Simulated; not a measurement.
# BaAg2GeS4: a relaxation, part 3 of 3

Aim: relax the cell and atoms of BaAg2GeS4.

DFT PBE, scalar-relativistic, plane waves, PAW. The steps go on from the part before.

## Step 4: Changing settings: ecutwfc 800 eV

File input.yaml:

```yaml
crystal:
  lattice:
    - [-3.414, 3.414, 4.0085]
    - [3.414, -3.414, 4.0085]
    - [3.414, 3.414, -4.0085]
  atoms:
    - { symbol: Ba, position: [0.0, 0.0, 0.0] }
    - { symbol: Ag, position: [0.75, 0.25, 0.5] }
    - { symbol: Ag, position: [0.25, 0.75, 0.5] }
    - { symbol: Ge, position: [0.5, 0.5, 0.0] }
    - { symbol: S, position: [0.5323, 0.5323, 0.3766] }
    - { symbol: S, position: [0.4677, 0.8443, 0.0] }
    - { symbol: S, position: [0.1557, 0.1557, 0.6234] }
    - { symbol: S, position: [0.8443, 0.4677, 0.0] }
basis:
  ecutwfc: "800 eV"
kpoints:
  mp_grid: { grid: [8, 8, 8] }
hamiltonian:
  xc: pbe
scf:
  occupations: { method: gaussian, width: 0.02 }
output:
  forces: true
  eigenvalues: true
  stress: true
relax:
  adjacent_minimum: "off"
  f_tol: 0.005
  max_steps: 80
  cell: { stress_tol: 0.05 }
```

The run is started by

```console
$ dft run input.yaml --threads 4 --pin off --max-ram 9216MiB --backend cpu --events-out ev --progress --plain --runs-dir out
```

What it wrote (excerpt; [...] marks lines left out):

```text
Warning: RAYON_NUM_THREADS=4 ignored (pool sized by the plan → 4); use --threads N
[...]
Pseudopotentials: kind: paw
Pseudopotential: Ba, paw, valence charge 10, recommended cutoff 420 eV (normal), Ba.paw
Pseudopotential: Ag, paw, valence charge 19, recommended cutoff 420 eV (normal), Ag.paw
Pseudopotential: Ge, paw, valence charge 14, recommended cutoff 420 eV (normal), Ge.paw
Pseudopotential: S, paw, valence charge 6, recommended cutoff 420 eV (normal), S.paw
[...]
    - { symbol: Ag, position: [0.24999999999999994, 0.75, 0.49999999999999994] }
    - { symbol: Ge, position: [0.49999999999999994, 0.49999999999999994, -7.939383219724016e-21] }
    - { symbol: S, position: [0.5336885622006788, 0.5336885622006788, 0.37933798931460494] }
    - { symbol: S, position: [0.46631143779932066, 0.8456494271139257, 0.0] }
    - { symbol: S, position: [0.15435057288607404, 0.15435057288607404, 0.620662010685395] }
    - { symbol: S, position: [0.8456494271139257, 0.46631143779932066, 0.0] }
```

Wall time 2.4 min (4 threads of Intel Xeon Platinum 8488C (Sapphire Rapids), shared host); peak memory 1.8 GiB.

```
    run     ending  energy change  pressure (GPa)  gap (eV)  force (eV/Å)  cycles     time
 step 3  converged              0             0.0      0.55          0.00       -     60 s
variant  converged  -1.0 meV/atom             0.0      0.55          0.00       -  2.4 min
```

Changing the cutoff moves the energy by -1.0 meV/atom. More plane waves (800 against 420 eV) lower the energy, so the reference carries about that much basis error. Cost: 2.4 min against 60 s.

## Step 5: Summary of results

The summary covers parts 1 to 3. Changes of volume or cell count from the first structure of part 1.

| quantity | value |
| --- | --- |
| relaxed cell (conventional) | a = 6.846 Å, b = 6.846 Å, c = 8.280 Å, α = 90.00°, β = 90.00°, γ = 90.00° |
| space group (0.01 Å) | I-42m (No. 121) |
| volume | 24.25 Å³/atom |
| formation energy (elements from runs with the same settings, not shown) | -0.79 eV/atom |
| gap on the mesh | 0.55 eV |
| step 4, run with ecutwfc 800 eV (against step 3) | -1.0 meV/atom |

In words: The cell grew by 3.8 % in volume on relaxing. PBE usually gives cells somewhat too large.

These are semilocal Kohn-Sham gaps, which aren't the measured quantity. Such gaps usually fall short of the measured ones.
